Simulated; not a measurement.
A run of the program is set up as follows.

Contents of input.yaml:

```yaml
crystal:
  lattice:
    - [2.684, 0.0, 0.0]
    - [0.0, 2.684, 0.0]
    - [0.0, 0.0, 5.128]
  atoms:
    - { symbol: Fe, position: [0.0, 0.0, 0.0], spin: 3.0 }
    - { symbol: Si, position: [0.5, 0.5, 0.73] }
    - { symbol: Si, position: [0.5, 0.5, 0.27] }
hamiltonian:
  xc: revpbe
  pseudopotentials: { kind: paw }
magnetization:
  spin_polarized: true
kpoints:
  mp_grid: { grid: [10, 10, 5] }
  band_path:
    path:
      - [[0.0, 0.0, 0.0], [0.0, 0.5, 0.0], [0.5, 0.5, 0.0], [0.0, 0.0, 0.0], [0.0, 0.0, 0.5], [0.0, 0.5, 0.5], [0.5, 0.5, 0.5], [0.0, 0.0, 0.5]]
      - [[0.0, 0.5, 0.0], [0.0, 0.5, 0.5]]
      - [[0.5, 0.5, 0.0], [0.5, 0.5, 0.5]]
    npoints: 14
scf:
  occupations: { method: fermi_dirac, width: 0.05 }
  n_extra_bands: 7
output:
  forces: true
  stress: true
  eigenvalues: true
  fatbands: true
```

Potentials or basis: built-in PAW.

Launch:

```bash
$ dft run input.yaml --threads 2 --pin off --max-ram 5632MiB --backend cpu --events-out ev --progress --plain --runs-dir out
```

(1) What does it give for the pressure?

(2) What does it give for the band gap on the k mesh?

## Answers

(1) 6.0 GPa.

(2) none (metal or under the smearing width).

Caveat: the PAW data sets come from PBE, with cores solved anew for the run's functional, which leaves a small shift of forces and pressure; the starting moments weren't kept.
